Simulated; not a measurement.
# BaO: a relaxation

Aim: a sound relaxation of BaO. The structure is shown as the input types it.

Program: an electronic-structure code. Level of theory: Kohn-Sham DFT, with the functional, basis and potentials that each input names (as first typed). These are calculated values, not measurements.

### Step 1. The starting structure

Symmetry: P6_3/mmc, No. 194, hexagonal system. Conventional cell: a = 3.746 Å, b = 3.746 Å, c = 6.538 Å, α = 90.00°, β = 90.00°, γ = 120.00°. Ba (site symmetry -6m2) is surrounded by 6 O at 2.71 Å. O (site symmetry -3m) has 6 Ba at 2.71 Å in its first shell of neighbours.

Structure file:

```
Ba O
1.0
     3.74645    0.00000    0.00000
    -1.87323    3.24452    0.00000
     0.00000    0.00000    6.53815
Ba O
2 2
Direct
  0.33333 0.66667 0.25000
  0.66667 0.33333 0.75000
  0.00000 0.00000 0.50000
  0.00000 0.00000 0.00000
```

### Step 2. The run

The input, input.yaml:

```yaml
crystal:
  lattice:
    - [3.74645153282, 0.0, 0.0]
    - [-1.87322576641, 3.24452220147, 0.0]
    - [0.0, 0.0, 6.53814834182]
  atoms:
    - { symbol: Ba, position: [0.333333333333, 0.666666666667, 0.25] }
    - { symbol: Ba, position: [0.666666666667, 0.333333333333, 0.75] }
    - { symbol: O, position: [0.0, 0.0, 0.5] }
    - { symbol: O, position: [0.0, 0.0, 0.0] }
kpoints:
  mp_grid: { grid: [6, 6, 4] }
scf:
  occupations: { method: fixed }
  max_iter: 100
hamiltonian:
  xc: pbesol
  pseudopotentials: { kind: paw }
  hubbard: { sites: [{ species: O, l: p, u_eff: 20.0 }] }
relax:
  f_tol: 0.002
  max_steps: 80
  cell: { p_target: 20 }
output:
  forces: true
  stress: true
  write_density: true
  write_potential: true
  elf: true
  volumetric_format: npy
```

On the command line:

```sh
> dft run input.yaml --threads 2 --pin off --max-ram 5120MiB --backend cpu --events-out ev --progress --plain --runs-dir out
```

Q: Will this input give a usable result? If not, why, and what should change?

This run ends as converged. Convergence says nothing about whether the input makes sense.

In the input, hamiltonian.hubbard.sites is [{species: O, l: p, u_eff: 20.0}]. The Hubbard parameter is far from any physical value.

To check: delete hamiltonian.hubbard.sites.

Cost: of two timed runs behind this (inputs of 4 atoms), the shorter needed 8.4 s of wall time and the longer 17 s, on 2 threads of Intel Xeon Platinum 8259CL (Skylake/Cascade Lake). For example: PBEsol relaxation, 8.4 s. The hosts were shared, and the program was a development build.
